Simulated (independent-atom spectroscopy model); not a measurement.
# ZnCu2GeS4: what X-rays and electrons would show

What would one expect for ZnCu2GeS4? Wanted: its core-loss edges, its attenuation of X-rays, its fluorescence spectrum and its photoelectron survey.

Method: independent atoms, textbook formulas over atomic cross sections; no chemical shifts or fine structure; level and line energies, yields and scattering factors come from tables; computed with independent-atom spectroscopy model, version 2.

### 1 Composition and density

* formula: ZnCu2GeS4
* density: 4.443 g/cm³ (from a DFT-relaxed cell)
* molar mass: 393.34 g/mol
* atoms per volume: 54.4 per nm³

| element | atoms (%) | mass (%) |
| --- | --- | --- |
| Zn | 12.5 | 16.6 |
| Cu | 25.0 | 32.3 |
| Ge | 12.5 | 18.5 |
| S | 50.0 | 32.6 |

### 2 Energy-loss signals

Model: core-loss signal of a thin specimen = atoms x partial cross section (first Born, Dirac-Hartree-Slater continuum), each subshell from its own tabulated edge; single scattering, no white lines; K, p, d and f edges from 35 to 3200 eV, the lower partner alone where a pair is split widely.

Given to the script:

```json
{
  "elements": ["Zn", "Cu", "Ge", "S"],
  "counts": [1, 2, 1, 4],
  "density": 4.443,
  "beam_energy": 100,
  "collection_angle": 10,
  "window": 100
}
```

Units: density in g/cm³, beam_energy in keV, collection_angle in mrad, window in eV.

### 3 Attenuation of hard X-rays

Model: mass attenuation by the mixture rule over the Elam, Ravel and Sieber tables (photoabsorption, coherent and incoherent scattering); narrow-beam half-value layer.

Given to the script:

```json
{
  "elements": ["Zn", "Cu", "Ge", "S"],
  "counts": [1, 2, 1, 4],
  "density": 4.443,
  "photon_energy": [4.93, 5, 8.048, 15, 21.2, 59.54, 80, 122.1, 268.0, 511]
}
```

Units: density in g/cm³, photon_energy in keV.

### 4 XRF spectrum

Model: primary fluorescence of a thick sample under monochromatic X-rays (Sherman equation, cascade cross sections of xraylib); no secondary enhancement or detector response; lines over 1 keV and 0.3 percent, close pairs merged; depth is the 1/e depth of the way in and out.

Given to the script:

```json
{
  "elements": ["Zn", "Cu", "Ge", "S"],
  "counts": [1, 2, 1, 4],
  "density": 4.443,
  "photon_energy": 8.048,
  "incidence_angle": 90,
  "take_off_angle": 30
}
```

Units: density in g/cm³, photon_energy in keV, incidence_angle in degrees, take_off_angle in degrees.

### 5 Core-level photoelectron peaks

Model: photoelectron survey: area = atoms x Dirac-Hartree-Slater cross section x dipole angular factor (unpolarised) x TPP-2M path with the stated gap; tabulated elemental binding energies, no chemical shifts, flat transmission; full shells over 14 eV, above 150 eV kinetic energy and 1 percent.

Given to the script:

```json
{
  "elements": ["Zn", "Cu", "Ge", "S"],
  "counts": [1, 2, 1, 4],
  "density": 4.443,
  "photon_energy": 9251.7,
  "source_analyser_angle": 90,
  "valence_electrons": 62,
  "tpp_gap_parameter": 0.0
}
```

Units: density in g/cm³, photon_energy in eV, source_analyser_angle in degrees, tpp_gap_parameter in eV.

What does the calculation give? Wanted: strongest loss edge; strongest fluorescence line; depth of that line; strongest photoelectron peak.

As calculated:

| quantity | value |
| --- | --- |
| strongest loss edge | S L23, 162.5 eV |
| half-value layer at 4.930 and 511.0 keV | 0.00587 and 18.6 mm |
| strongest fluorescence line | S Kα1+2, 2.307 keV |
| depth of that line | 0.923 μm |
| strongest photoelectron peak | S 1s, 2472 eV |

In words: In the loss spectrum the strongest is S L23 at 162.5 eV; S gives 70 % of the summed signal with 50 % of the atoms. Cu M23 and Zn M23 lie only 14 eV apart and may overlap. Absorption leads at 80.00 keV and Compton scattering from 122.1 keV on. In the fluorescence the strongest is S Kα1+2 at 2.307 keV; S gives 98 % of the summed signal with 50 % of the atoms. Cu shows nothing within the model's range and threshold. In the survey the strongest is S 1s at 2472 eV; S gives 37 % of the summed signal with 50 % of the atoms. At this photon energy non-dipole terms, left out here, change the areas. These are estimates from free-atom data; close to edges a real sample differs.
